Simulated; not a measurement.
From barrier to diffusion: B in TiAl3

Method: DFT PBE, scalar-relativistic, plane waves, PAW. Run with 420 eV cutoff, 4×4×4 k-mesh, shifted by half a step, Gaussian smearing of 0.10 eV, no spin polarisation.

Host crystal, relaxed:

```
Ti Al
1.0
    -1.92267    1.92267    4.31140
     1.92267   -1.92267    4.31140
     1.92267    1.92267   -4.31140
Ti Al
1 3
Cartesian
  0.0000 0.0000 0.0000
  0.0000 0.0000 4.3114
  0.0000 1.9227 2.1557
  1.9227 0.0000 2.1557
```

In a supercell of 20 host sites, interstitial B hops to an equivalent place, moving 2.72 Å. Climbing-image nudged elastic band at fixed cell; the order of the saddle wasn't checked, and the small cell leaves errors of about a tenth of an eV.

| image | path (Å) | E − E(0) (eV) |
| --- | --- | --- |
| 0 | 0.00 | 0.000 |
| 1 | 0.57 | 0.608 |
| 2 | 1.15 | 1.894 |
| 3 | 1.72 | 2.431 |
| 4 | 2.30 | 1.918 |
| 5 | 2.88 | 0.615 |
| 6 | 3.46 | 0.000 |

Q: What are the barriers forward and back, and what attempt frequency does the shape suggest?

A: Forward 2.43 eV, back 2.43 eV, the ends being level. For a sinusoidal profile E_b sin²(πx/l), with the B atom alone moving, ν = (1/l)√(E_b/2m) = 1.2×10¹³ s⁻¹, within an order of magnitude of the customary 10¹³ s⁻¹; a true prefactor needs the vibrations at the minimum and at the saddle.

Q: With ν = 10¹³ s⁻¹, give the forward jump rate along this one path, the wait 1/k for that jump, the diffusivity D ≈ l²k and the distance √(Dt) covered in an hour at 300, 600 and 1000 K, taking the host as solid throughout.

A: k = ν exp(−E_b/k_BT):
| T (K) | k (1/s) | wait (s) | D (cm²/s) | √(Dt) in 1 h (nm) |
| --- | --- | --- | --- | --- |
| 300 | 1.4×10⁻²⁸ | 7.0×10²⁷ | 1.1×10⁻⁴³ | 1.9×10⁻¹³ |
| 600 | 3.8×10⁻⁸ | 2.6×10⁷ | 2.8×10⁻²³ | 3.2×10⁻³ |
| 1000 | 5.6 | 0.18 | 4.1×10⁻¹⁵ | 39 |

D = l²k holds for six equivalent jumps in three dimensions (z l²k/6) and is a scale otherwise. Long-range transport needs a connected net of such jumps, and traps slow it. D is that of an interstitial already there. An error of 0.1 eV in the barrier changes k by a factor of 48 at 300 K and 3.2 at 1000 K.

Cost: 1 run of about 27 core-minutes, on Oxide Virtual Turin-like Processor (Zen 5) (shared hosts).